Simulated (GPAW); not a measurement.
The system is SnS2 (Berndtite-2T).

```
CELL_PARAMETERS angstrom
3.63900 0.00000 0.00000
-1.81950 3.15147 0.00000
0.00000 0.00000 5.86800
ATOMIC_POSITIONS crystal
Sn 0.00000 0.00000 0.00000
S 0.66667 0.33333 0.75000
S 0.33333 0.66667 0.25000
```

| Quantity | Value |
| --- | --- |
| Program | GPAW 26.7.0 |
| Task | relaxation of cell and atoms |
| Functional | RPBE |
| Dispersion | D4 |
| Potentials or basis | the program's PAW data sets (release 1.2.1) made for this functional |
| Cutoff | 600 eV |
| Basis | pw |
| k mesh | 8 × 8 × 5 |
| Occupations | fermi-dirac, width 0.05 eV |
| Spin | no spin polarisation |

At the start: pressure 0.6 GPa; volume 22.43 Å³/atom.

How do energy, volume and symmetry change on relaxing?

Over 13 steps the energy falls by 4.9 meV/atom and the volume is 21.62 Å³/atom (-3.6 %); space group P-3m1 (No. 164, to 0.05 Å).

The path:
```
step  energy change (eV)  largest force (eV/Å)  pressure (GPa)  volume (Å³)
   1              0.0000                0.2453            0.57        67.30
   2             -0.0018                0.1936            0.31        67.37
   3             -0.0045                0.0340           -0.47        67.55
   4             -0.0050                0.0196           -0.52        67.51
   5             -0.0081                0.0868           -0.70        66.73
   6             -0.0104                0.1217           -0.47        65.81
   7             -0.0118                0.0871            0.02        65.02
   8             -0.0125                0.0293            0.33        64.82
   9             -0.0130                0.0113            0.44        64.81
  10             -0.0137                0.0415            0.45        64.82
  11             -0.0144                0.0451            0.28        64.85
  12             -0.0147                0.0207            0.09        64.87
  13             -0.0147                0.0037            0.01        64.87
```

Final structure:
```xyz
3
Lattice="3.6493 0.0000 0.0000 -1.8247 3.1604 0.0000 0.0001 0.0000 5.6248" Properties=species:S:1:pos:R:3 pbc="T T T"
Sn    0.0000    0.0000    0.0000
S     1.8247    1.0534    4.1472
S     0.0000    2.1069    1.4776
```

Caveat: the real-space grid changes only in steps as the cell moves.

Timing: the RPBE+D4 cell relaxation behind this (3 atoms in its input) needed 16 min of wall time on one thread of Arm Neoverse V1. The host was shared, so the time is rough.
